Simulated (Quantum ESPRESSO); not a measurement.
YSb: zone-centre phonons under several settings

```
Sb Y
1.0
     0.00000    3.09500    3.09500
     3.09500    0.00000    3.09500
     3.09500    3.09500    0.00000
Sb Y
1 1
Direct
  0.00000 0.00000 0.00000
  0.50000 0.50000 0.50000
```

All runs used Quantum ESPRESSO 7.5; no spin polarisation.

```tsv
level	potentials	k mesh (s: shifted)	geometry	cutoff (eV)	occupations	volume (Å³/atom)	pressure (GPa)	lowest optical mode without the field (cm⁻¹)
RPBE	GBRV 1.5 PBE	7 × 7 × 7	volume scaled by 0.88	612	gaussian, width 0.2 eV	26.09	?	?
PBEsol	SG15 PBE 1.2	8 × 8 × 8	given cell, atoms relaxed	952	cold, width 0.272 eV	29.65	-2.1	160
```

**Question.** What stands in the row left open?

**Answer.** Pressure 12.4 GPa; lowest optical mode without the field 207 cm⁻¹.

Caveats: the potentials were made for another functional, which shifts forces and pressure; the mesh is thin for the phonons of a metal (some runs); the cell is more than 3 GPa from zero pressure, which shifts response properties (some runs).

For the row left open. Caveat: the mesh is thin for the phonons of a metal; the potentials were made for another functional, which shifts forces and pressure; the cell is more than 3 GPa from zero pressure, which shifts response properties.

Wall time of the runs: RPBE phonon run, 3.4 min; PBEsol phonon run, 6.2 min. They ran on one thread of Intel Xeon 6975P-C (Granite Rapids). The times give a sense of scale, and aren't a controlled comparison. The hosts were shared with other jobs, which can slow a run.
